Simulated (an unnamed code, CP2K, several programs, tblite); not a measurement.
Energy against volume for a 6-atom cell of FeAs₂ (Pnnm) from a materials database, at fixed shape and fractional coordinates, computed by several methods (PBE and r2SCAN, where shown, with plane waves in the unnamed code); the cell shown is that of r2SCAN. With free coordinates or axes held, a curve is too stiff, and on another method's shape its minimum isn't the method's own volume. It is orthorhombic, Pnnm (No. 58); conventional cell a = 5.250 Å, b = 5.967 Å, c = 2.872 Å, 15.00 Å³ an atom. Fe is surrounded by 6 As at 2.36 Å; As is surrounded by 3 Fe at 2.36 Å and 1 As at 2.49 Å. No spin polarisation and no zero-point or thermal motion. Energies count from each curve's lowest point; fits are third-order Birch-Murnaghan.

```
Fe As
1.0
     5.25013    0.00000    0.00000
     0.00000    5.96657    0.00000
     0.00000    0.00000    2.87228
Fe As
2 4
Cartesian
  0.0000 0.0000 0.0000
  2.6251 2.9833 1.4361
  0.9380 2.1660 0.0000
  4.3121 3.8005 0.0000
  3.5631 0.8172 1.4361
  1.6870 5.1493 1.4361
```

PBE/SZV (CP2K), on the shape of the cell shown:
```csv
V (Å³/atom),E (meV/atom)
13.196,391.91
14.096,182.19
14.996,62.09
15.896,7.09
16.795,0.00
```
V₀ = 16.50 Å³ an atom and B₀ = 126 GPa. The lowest point lies at an end of the range, so the fit is barely bracketed.

Problem. PBE, on the shape of its own relaxed cell, gives
```csv
V (Å³/atom),E (meV/atom)
14.360,27.82
14.818,6.58
15.277,0.00
15.735,5.78
16.193,21.98
```
What equilibrium volume and bulk modulus follow?

Solution. V₀ = 15.28 Å³ an atom and B₀ = 144 GPa.

PBE/DZVP (CP2K), on the shape of the cell shown:
```csv
V (Å³/atom),E (meV/atom)
13.196,187.47
14.096,55.58
14.996,0.30
15.896,0.00
16.795,39.56
```
V₀ = 15.44 Å³ an atom and B₀ = 142 GPa.

GFN1-xTB (tblite), on the shape of the cell shown, as a cluster of 72 atoms at the zone centre:

| V (Å³/atom) | E (meV/atom) |
| --- | --- |
| 13.196 | 0.00 |
| 14.096 | 6.18 |
| 14.996 | 63.93 |
| 15.896 | 154.82 |
| 16.795 | 267.12 |

This method gives a far smaller gap than DFT, or none.
V₀ = 13.54 Å³ an atom and B₀ = 176 GPa. The lowest point lies at an end of the range, so the fit is barely bracketed.

light PBE (260 eV and a coarse mesh), on the shape of the cell shown:

| V (Å³/atom) | E (meV/atom) |
| --- | --- |
| 13.796 | 65.02 |
| 14.396 | 0.00 |
| 14.996 | 2.76 |
| 15.596 | 16.44 |
| 16.196 | 17.75 |
| 16.795 | 39.93 |

The points scatter about the fit by more than 0.3 meV an atom, since at so low a cutoff the number of plane waves jumps with the volume, so no fit is quoted.

Spin-orbit coupling is left out.

Wall-clock times, where recorded: PBE single point in the unnamed code (11 runs, 6 atoms), 1.2 to 7.6 s each on 2 threads. They ran on Arm Neoverse V1. The hosts were shared with other jobs. The unnamed code was a development build.
